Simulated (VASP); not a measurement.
Runs of VASP 6.6.1 on TlCoF3. It takes space group Pm-3m (No. 221, cubic). The conventional cell has a = 4.200 Å, b = 4.200 Å, c = 4.200 Å, α = 90.00°, β = 90.00°, γ = 90.00°. Tl (site symmetry m-3m) has 12 F at 2.97 Å as nearest neighbours. Co (site symmetry m-3m) is surrounded by 6 F at 2.10 Å. Around F (site symmetry 4/mmm) lie 2 Co at 2.10 Å. The cell comes from a database or a generator and needn't be the stable form of this composition.

```csv
task,level,potentials or basis,spin,cell,k mesh,cutoff (eV),gap on the mesh (eV),pressure (GPa),moment (μB),relaxed volume (Å³/atom)
relaxation of cell and atoms,LDA,"VASP PAW LDA potentials, release 64 (Tl_d, Co, F)","collinear, ferromagnetic start",relaxed,6 × 6 × 6,600,none,0.0,3.00,12.96
band structure,LDA,"VASP PAW LDA potentials, release 64 (Tl_d, Co, F)","collinear, ferromagnetic start, SOC",as given,5 × 5 × 5,520,-,-,(a),-
relaxation of cell and atoms,PBEsol,"VASP PAW PBE potentials, release 64 (Tl_d, Co, F)","collinear, ferromagnetic start",relaxed,6 × 6 × 6,600,none,-0.1,3.00,13.68
band structure,LDA,"VASP PAW LDA potentials, release 64 (Tl_d, Co, F)","collinear, ferromagnetic start",as given,6 × 6 × 6,520,-,-10.1,3.00,-
band structure,PBEsol,"VASP PAW PBE potentials, release 64 (Tl_d, Co, F)","collinear, ferromagnetic start",as given,6 × 6 × 6,520,-,(b),3.00,-
```

Alike in all rows: smearing fermi-dirac 0.05 eV.

**Question.** Fill in the values left out.

**Answer.** (a) 2.99; (b) -5.8.

Caveats: a cell with one magnetic atom can't hold antiferromagnetic order, which such compounds often take; semilocal functionals often make such compounds metallic where correlation or magnetic order opens a gap, which also shifts bond lengths (some runs); the PAW data sets were made with another functional, which shifts forces and pressure a little (some runs); spin-orbit coupling is left out, which moves the levels of the heavy elements (some runs).

A k mesh can miss the band edges, and rows without SOC leave out spin-orbit coupling on Tl.

A gap of «none» marks a metal or a gap under the smearing width.

Runs at the PBE level aren't shown here.

Wall-clock times with 5 atoms in the input: PBEsol band structure, 2.5 min; PBEsol cell relaxation, 2.6 min; LDA cell relaxation, 3 min; LDA band structure, 4.2 min; LDA band structure with spin-orbit coupling, 7.7 min. They ran on one MPI rank of Intel Xeon Platinum 8375C (Ice Lake). Launch command of the longest: `mpirun -np 1 vasp_ncl > vasp.out`. The times give a sense of scale, and aren't a controlled comparison. The hosts were shared with other jobs.
